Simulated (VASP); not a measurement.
# NaHF2 (R-3m) in VASP: settings compared

One crystal, NaHF2, is run at these levels: AM05, vdW-DF2, PBE; tasks: atomic charges, single point.

Everything below comes from runs of VASP 6.6.1. Logs are shortened: lines on timing, memory, paths and dates and some standing lists are left out, and cuts for length are marked.

## 1. Starting point

The structure is trigonal, space group R-3m (No. 166). Conventional cell: a = 3.474 Å, b = 3.474 Å, c = 13.750 Å, α = 90.00°, β = 90.00°, γ = 120.00°. Around Na (site symmetry -3m) lie 6 F at 2.32 Å. Around F (site symmetry 3m) lie 1 H at 1.13 Å. Around H (site symmetry -3m) lie 2 F at 1.13 Å.

## 2. Atomic charges, AM05 (cell strained at random at fixed volume)

Input file INCAR:

```
PREC = Accurate ; ENCUT = 520
EDIFF = 1E-6 ; ISMEAR = 0
SIGMA = 0.05 ; LREAL = False
LASPH = True ; NELM = 100
ALGO = Fast ; ISIF = 2
LWAVE = False ; LCHARG = True
GGA = AM ; LORBIT = 11
LELF = True ; LVHAR = True
```

Input file KPOINTS:

```
Automatic mesh
0
Gamma
  9 9 9
```

Input file POSCAR:

```
NaHF2
1.0
    1.7310600000      1.0448340000      4.5914160000
   -1.7214100000      1.0096960000      4.5954470000
   -0.0256060000     -1.9965650000      4.5807480000
Na F H
1 2 1
Direct
    0.0000000000      0.0000000000      0.0000000000
    0.5824000000      0.5824000000      0.5824000000
    0.4176000000      0.4176000000      0.4176000000
    0.5000000000      0.5000000000      0.5000000000
```

Potentials or basis: VASP PAW PBE potentials, release 54 (Na_pv, F, H).

Run with:

```sh
cat potpaw_PBE.54/Na_pv/POTCAR potpaw_PBE.54/F/POTCAR potpaw_PBE.54/H/POTCAR > POTCAR
mpirun -np 1 vasp_std > vasp.out
```

OUTCAR:

```text
PREC = Accurate
   ENCUT = 520
   EDIFF = 1E-6
   ISMEAR = 0
   LREAL = False
   LASPH = True
   NELM = 100
   ISIF = 2
   GGA = AM
   LORBIT = 11

 ion  position               nearest neighbor table
   1  0.000  0.000  0.000-   2 2.29   3 2.29   2 2.32   3 2.32   2 2.33   3 2.33
   2  0.582  0.582  0.582-   4 1.13   1 2.29   1 2.32   1 2.33
   3  0.418  0.418  0.418-   4 1.13   1 2.29   1 2.32   1 2.33
   4  0.500  0.500  0.500-   2 1.13   3 1.13

  LATTYP: Found a triclinic cell.
 ALAT       =     3.4516043324
 B/A-ratio  =     1.0175784112
 C/A-ratio  =     1.4515212394
 COS(alpha) =     0.0054538498
 COS(beta)  =     0.3482449884
 COS(gamma) =     0.5084911125

  Lattice vectors:

 A1 = (   1.6958040000,  -3.0062610000,  -0.0146990000)
 A2 = (  -1.7566660000,  -3.0413990000,  -0.0106680000)
 A3 = (   1.7214100000,  -1.0096960000,  -4.5954470000)

Analysis of symmetry for initial positions (statically):
=====================================================================
 Subroutine PRICEL returns:
 Original cell was already a primitive cell.

 Routine SETGRP: Setting up the symmetry group for a
 triclinic supercell.

 Subroutine GETGRP returns: Found  2 space group operations
 (whereof  2 operations were pure point group operations)
 out of a pool of  2 trial point group operations.

The static configuration has the point symmetry S_2 .

Analysis of symmetry for dynamics (positions and initial velocities):
=====================================================================
 Subroutine PRICEL returns:
 Original cell was already a primitive cell.

 Routine SETGRP: Setting up the symmetry group for a
 triclinic supercell.

 Subroutine GETGRP returns: Found  2 space group operations
 (whereof  2 operations were pure point group operations)
 out of a pool of  2 trial point group operations.

The dynamic configuration has the point symmetry S_2 .

 Subroutine INISYM returns: Found  2 space group operations
 (whereof  2 operations are pure point group operations),
 and found     1 'primitive' translations

----------------------------------------------------------------------------------------

                                     Primitive cell

  volume of cell :      47.9040

  direct lattice vectors                    reciprocal lattice vectors
     1.731060000  1.044834000  4.591416000     0.288081787  0.162150832  0.072285421
    -1.721410000  1.009696000  4.595447000    -0.291273799  0.167984228  0.071589416
    -0.025606000 -1.996565000  4.580748000     0.003455763 -0.331051728  0.074032056

  length of vectors
     5.016906188  5.010076998  4.997017081     0.338392066  0.343779248  0.339246127

  position of ions in fractional coordinates (direct lattice)
     0.000000000  0.000000000  0.000000000
     0.582400000  0.582400000  0.582400000
     0.417600000  0.417600000  0.417600000
     0.500000000  0.500000000  0.500000000

  ion indices of the primitive-cell ions
   primitive index   ion index
                 1           1
                 2           2
                 3           3
                 4           4

----------------------------------------------------------------------------------------

 KPOINTS: Automatic mesh

Automatic generation of k-mesh.
 Grid dimensions read from file:
 generate k-points for:    9    9    9

 Generating k-lattice:

  Cartesian coordinates                     Fractional coordinates (reciprocal lattice)
     0.032009087  0.018016759  0.008031713     0.111111111  0.000000000  0.000000000
    -0.032363755  0.018664914  0.007954380     0.000000000  0.111111111 -0.000000000
     0.000383974 -0.036783525  0.008225784     0.000000000  0.000000000  0.111111111

  Length of vectors
     0.037599118  0.038197694  0.037694014

  Shift w.r.t. Gamma in fractional coordinates (k-lattice)
     0.000000000  0.000000000  0.000000000

 Subroutine IBZKPT returns following result:
 ===========================================

 Found    365 irreducible k-points:

 Following reciprocal coordinates:
            Coordinates               Weight
  0.000000  0.000000  0.000000      1.000000
  0.111111  0.000000  0.000000      2.000000
  0.222222 -0.000000  0.000000      2.000000
  0.333333 -0.000000  0.000000      2.000000
  0.444444 -0.000000  0.000000      2.000000
  0.000000  0.111111  0.000000      2.000000
[... 16 lines left out ...]
 -0.111111  0.222222 -0.000000      2.000000
 -0.000000  0.333333  0.000000      2.000000
 [... further k-points ...]
   k-points           NKPTS =    365   k-points in BZ     NKDIM =    365   number of bands    NBANDS=     15
   number of dos      NEDOS =    301   number of ions     NIONS =      4
   total plane-waves  NPLWV =  64000
   dimension x,y,z NGX =    40 NGY =   40 NGZ =   40
   dimension x,y,z NGXF=    80 NGYF=   80 NGZF=   80
   ions per type =               1   2   1
   NGX,Y,Z   is equivalent  to a cutoff of  13.25, 13.27, 13.31 a.u.
[... 89 lines left out ...]
      1     -24.2254      2.00000
      2     -23.0962      2.00000
      3     -22.2125      2.00000
      4     -22.2012      2.00000
      5     -21.9964      2.00000
      6      -8.7889      2.00000
      7      -4.5379      2.00000
      8      -4.3908      2.00000
      9      -4.1778      2.00000
     10      -4.0925      2.00000
     11      -4.0066      2.00000
     12       3.5693      0.00000
     13       9.6051      0.00000
     14      10.8488      0.00000
     15      13.5514      0.00000

 k-point     3 :       0.2222   -0.0000    0.0000
  band No.  band energies     occupation
      1     -24.2317      2.00000
      2     -23.0317      2.00000
      3     -22.2175      2.00000
      4     -22.1830      2.00000
      5     -22.0597      2.00000
      6      -8.6888      2.00000
      7      -4.8838      2.00000
      8      -4.4374      2.00000
      9      -4.2833      2.00000
     10      -4.1173      2.00000
     11      -4.0369      2.00000
     12       4.4398      0.00000
     13       9.7848      0.00000
     14      11.2505      0.00000
     15      12.1007      0.00000

 k-point     4 :       0.3333   -0.0000    0.0000
  band No.  band energies     occupation
      1     -24.2386      2.00000
      2     -22.9449      2.00000
      3     -22.2233      2.00000
      4     -22.1897      2.00000
      5     -22.1173      2.00000
      6      -8.5709      2.00000
      7      -5.2358      2.00000
      8      -4.4895      2.00000
      9      -4.3558      2.00000
     10      -4.1451      2.00000
     11      -4.1196      2.00000
     12       5.6382      0.00000
     13       9.6151      0.00000
     14      11.0306      0.00000
     15      11.7337      0.00000
[... 307 lines left out ...]
 k-point    22 :      -0.2222    0.2222   -0.0000
  band No.  band energies     occupation
      1     -24.2172      2.00000
      2     -22.9743      2.00000
      3     -22.2429      2.00000
      4     -22.1545      2.00000
      5     -22.1160      2.00000
      6      -8.5358      2.00000
      7      -5.1774      2.00000
      8      -4.7284      2.00000
      9      -4.4322      2.00000
     10      -4.2291      2.00000
     11      -4.0545      2.00000
     12       6.2399      0.00000
     13      10.1563      0.00000
     14      10.6422      0.00000
     15      11.8091      0.00000

 k-point    23 :      -0.1111    0.2222   -0.0000
  band No.  band energies     occupation
      1     -24.2286      2.00000
      2     -22.9928      2.00000
      3     -22.2275      2.00000
      4     -22.1647      2.00000
      5     -22.0997      2.00000
      6      -8.6248      2.00000
      7      -5.0337      2.00000
      8      -4.5659      2.00000
      9      -4.3818      2.00000
     10      -4.1674      2.00000
     11      -4.0275      2.00000
     12       5.1741      0.00000
     13      10.3553      0.00000
     14      11.0307      0.00000
     15      11.6671      0.00000

 k-point    24 :      -0.0000    0.3333    0.0000
  band No.  band energies     occupation
      1     -24.2323      2.00000
      2     -22.9441      2.00000
      3     -22.2247      2.00000
      4     -22.1739      2.00000
      5     -22.1363      2.00000
      6      -8.5583      2.00000
      7      -5.2278      2.00000
      8      -4.5224      2.00000
      9      -4.3579      2.00000
     10      -4.1796      2.00000
     11      -4.1238      2.00000
     12       5.6888      0.00000
     13       9.7324      0.00000
     14      11.0916      0.00000
     15      11.7312      0.00000

 [... further k-points ...]

------------------------ aborting loop because EDIFF is reached ----------------------------------------

  FORCE on cell =-STRESS in cart. coord.  units (eV):
  Direction    XX          YY          ZZ          XY          YZ          ZX
  --------------------------------------------------------------------------------------
  -------------------------------------------------------------------------------------
  Total        0.3251635      0.1809141      0.7825260     -0.1044613     -0.0677617      0.0607570
  in kB       10.8752822      6.0507775     26.1720361     -3.4937686     -2.2663307      2.0320521
  external PRESSURE =      14.3660319 kB  Pullay stress =       0.0000000 kB

 VOLUME and BASIS-vectors are now :
 -----------------------------------------------------------------------------
  energy-cutoff  :      520.00
  volume of cell :       47.90
      direct lattice vectors                 reciprocal lattice vectors
     1.731060000  1.044834000  4.591416000     0.288081787  0.162150832  0.072285421
    -1.721410000  1.009696000  4.595447000    -0.291273799  0.167984228  0.071589416
    -0.025606000 -1.996565000  4.580748000     0.003455763 -0.331051728  0.074032056

 POSITION                                       TOTAL-FORCE (eV/Angst)
 -----------------------------------------------------------------------------------
      0.00000      0.00000      0.00000         0.000000      0.000000     -0.000000
     -0.00929      0.03376      8.01826        -0.023047      0.024945      0.237798
     -0.00666      0.02421      5.74935         0.023047     -0.024945     -0.237798
     -0.00798      0.02898      6.88381         0.000000      0.000000     -0.000000
 -----------------------------------------------------------------------------------
    total drift:                               -0.000000      0.000000     -0.000000

  FREE ENERGIE OF THE ION-ELECTRON SYSTEM (eV)
  ---------------------------------------------------
  free  energy   TOTEN  =       -17.3499402088 eV

  energy  without entropy=      -17.3499402088  energy(sigma->0) =      -17.34994021

 total charge

# of ion       s       p       d       tot
------------------------------------------
    1        0.041   5.991   0.000   6.032
    2        1.732   4.409   0.000   6.141
    3        1.732   4.409   0.000   6.141
    4        0.466   0.129   0.000   0.594
--------------------------------------------------
tot          3.971  14.938   0.000  18.909
```

Run time: 6.5 min. Hardware: 1 thread of AMD EPYC 9R45 (Zen 5), shared host; peak memory 0.38 GiB.

What came out:

```
Free energy                                           : -17.3499 eV
Pressure                                              : 1.4 GPa
Largest force                                         : 0.240 eV/Å
Band gap on the k mesh                                : 7.10 eV, indirect (least direct gap 7.28 eV)
Valence electrons inside the program's atomic spheres : Na 6.03; F 6.14; H 0.59
```

Forces in eV/Å, atoms in the order of the input:
```
Na   0.000  0.000  0.000
F   -0.023  0.025  0.238
F    0.023 -0.025 -0.238
H    0.000  0.000  0.000
```

Stress tensor (GPa, compression positive):
```
 1.09 -0.35  0.20
-0.35  0.61 -0.23
 0.20 -0.23  2.62
```

Caveat: the PAW data sets were made with another functional, which shifts forces and pressure a little; an odd mesh through Γ misses points on the zone boundary, where band edges often lie.

## 3. Atomic charges, vdW-DF2 (volume scaled by 0.96)

Input file INCAR:

```
SYSTEM = NaHF2
PREC     = Accurate       ! precision mode
ENCUT    = 520            ! plane-wave cutoff, eV
EDIFF    = 1E-7           ! SCF threshold, eV
ISMEAR   = -5             ! smearing method
SIGMA    = 0.05           ! smearing width, eV
LREAL    = .FALSE.        ! projectors in reciprocal space
LASPH    = .TRUE.         ! aspherical terms in the spheres
NELM     = 100            ! most SCF steps
ALGO     = Normal         ! electronic algorithm
ISIF     = 2              ! what is computed and relaxed
LWAVE    = .FALSE.        ! write WAVECAR
LCHARG   = .FALSE.        ! write CHGCAR
GGA      = ML             ! functional
LUSE_VDW = .TRUE.       
AGGAC    = 0.0          
ZAB_VDW  = -1.8867      
LORBIT   = 11             ! projections on sites
```

Input file KPOINTS:

```
regular mesh
0
G
  9 9 9
  0 0 0
```

Input file POSCAR:

```
NaHF2
1.0
    1.7135241492      0.9893036288      4.5213888029
   -1.7135241492      0.9893036288      4.5213888029
    0.0000000000     -1.9786072577      4.5213888029
Na F H
1 2 1
Cartesian
    0.0000000000      0.0000000000      0.0000000000
    0.0000000000     -0.0000000001      7.8997705164
    0.0000000000      0.0000000000      5.6643958923
    0.0000000000     -0.0000000001      6.7820832044
```

Potentials or basis: VASP PAW PBE potentials, release 64 (Na_pv, F, H).

Run with:

```sh
cat potpaw_PBE.64/Na_pv/POTCAR potpaw_PBE.64/F/POTCAR potpaw_PBE.64/H/POTCAR > POTCAR
mpirun -np 1 vasp_std > vasp.out
```

Run time: 1.9 min. Hardware: 1 thread of AMD EPYC 9R45 (Zen 5), shared host; peak memory 0.55 GiB.

The run converged. Its results:

| Item | Value |
| --- | --- |
| Free energy | -12.0378 eV |
| Pressure | 4.3 GPa |
| Largest force | 1.042 eV/Å |
| Band gap on the k mesh | 6.76 eV, indirect (least direct gap 6.87 eV) |
| Valence electrons inside the program's atomic spheres | Na 6.04; F 6.13; H 0.62 |

Forces in eV/Å, atoms in the order of the input:
```
Na   0.000  0.000  0.000
F    0.000  0.000  1.042
F    0.000  0.000 -1.042
H    0.000  0.000  0.000
```

Stress tensor (GPa, compression positive):
```
 1.09  0.00  0.00
 0.00  1.09  0.00
 0.00  0.00 10.80
```

Levels at points of the mesh, in eV from the valence-band top:
| k point | band 9 | band 10 | band 11 | band 12 | band 13 | band 14 |
| --- | --- | --- | --- | --- | --- | --- |
| (0.00, 0.00, 0.00) | -0.24 | -0.24 | -0.11 | 6.76 | 13.16 | 14.48 |

Caveat: the PAW data sets were made with another functional, which shifts forces and pressure a little; an odd mesh through Γ misses points on the zone boundary, where band edges often lie.

## 4. Single point, PBE

Input file INCAR:

```
PREC     = Accurate       # precision mode
ENCUT    = 520            # plane-wave cutoff, eV
EDIFF    = 1E-6           # SCF threshold, eV
ISMEAR   = 0              # smearing method
SIGMA    = 0.02           # smearing width, eV
LREAL    = F              # projectors in reciprocal space
LASPH    = T              # aspherical terms in the spheres
NELM     = 80             # most SCF steps
ALGO     = Normal         # electronic algorithm
ISIF     = 2              # what is computed and relaxed
LWAVE    = F              # write WAVECAR
LCHARG   = T              # write CHGCAR
GGA      = PE             # functional
LELF     = T              # ELF
LVHAR    = T            
NBANDS   = 19             # bands
```

Input file KPOINTS:

```
regular mesh
0
Gamma
  9 9 9
```

Input file POSCAR:

```
NaHF2
1.0
    1.7370000000      1.0028574176      4.5833333333
   -1.7370000000      1.0028574176      4.5833333333
    0.0000000000     -2.0057148352      4.5833333333
Na F H
1 2 1
Direct
    0.0000000000      0.0000000000      0.0000000000
    0.5824000000      0.5824000000      0.5824000000
    0.4176000000      0.4176000000      0.4176000000
    0.5000000000      0.5000000000      0.5000000000
```

Potentials or basis: VASP PAW PBE potentials, release 54 (Na_pv, F, H).

Run with:

```sh
cat potpaw_PBE.54/Na_pv/POTCAR potpaw_PBE.54/F/POTCAR potpaw_PBE.54/H/POTCAR > POTCAR
mpirun -np 1 vasp_std > vasp.out
```

Run time: 1.7 min. Hardware: 1 thread of Intel Xeon Platinum 8259CL at 2.50GHz (Skylake/Cascade Lake), shared host; peak memory 0.26 GiB.

The run converged. Its results:

- Free energy: -17.3357 eV
- Pressure: 1.9 GPa
- Largest force: 0.361 eV/Å
- Band gap on the k mesh: 6.95 eV, indirect (least direct gap 7.10 eV)

Forces in eV/Å, atoms in the order of the input:
```
Na   0.000  0.000  0.000
F    0.000  0.000  0.361
F    0.000  0.000 -0.361
H    0.000  0.000  0.000
```

Stress tensor (GPa, compression positive):
```
0.91 0.00 0.00
0.00 0.91 0.00
0.00 0.00 3.95
```

Levels at points of the mesh, in eV from the valence-band top:
```csv
k point,band 7,band 8,band 9,band 10,band 11,band 12,band 13,band 14,band 15,band 16
"(0.00, 0.00, 0.00)",-0.51,-0.51,-0.22,-0.22,-0.15,6.95,13.27,14.46,17.65,19.08
```

Caveat: an odd mesh through Γ misses points on the zone boundary, where band edges often lie. A hybrid or GW would open this gap; PBE tends to underestimate it.

## 5. The reference run

An earlier run on the cell as given: functional PBE; potentials or basis VASP PAW PBE potentials, release 64 (Na_pv, F, H); cutoff 520 eV; k mesh 9 × 9 × 9; occupations fermi-dirac, width 0.05 eV; no spin polarisation.

- Pressure: 1.9 GPa
- Largest force: 0.361 eV/Å
- Band gap on the k mesh: 6.95 eV, indirect (least direct gap 7.10 eV)

## 6. The runs side by side

| task | level | potentials or basis | cell | smearing | gap on the mesh (eV) | pressure (GPa) | largest force (eV/Å) |
| --- | --- | --- | --- | --- | --- | --- | --- |
| atomic charges | AM05 | VASP PAW PBE potentials, release 54 (Na_pv, F, H) | cell strained at random at fixed volume | gaussian 0.05 eV | 7.10 | 1.4 | 0.24 |
| atomic charges | vdW-DF2 | VASP PAW PBE potentials, release 64 (Na_pv, F, H) | volume scaled by 0.96 | tetrahedron | 6.76 | 4.3 | 1.04 |
| single point | PBE | VASP PAW PBE potentials, release 54 (Na_pv, F, H) | as given | gaussian 0.02 eV | 6.95 | 1.9 | 0.36 |
| single point | PBE | VASP PAW PBE potentials, release 64 (Na_pv, F, H) | as given | fermi-dirac 0.05 eV | 6.95 | 1.9 | 0.36 |

Alike in all rows: no spin polarisation; k mesh 9 × 9 × 9; cutoff (eV) 520.

Caveats: an odd mesh through Γ misses points on the zone boundary, where band edges often lie; the PAW data sets were made with another functional, which shifts forces and pressure a little (some runs).

Absolute energies hang on the potentials; compare differences alone.
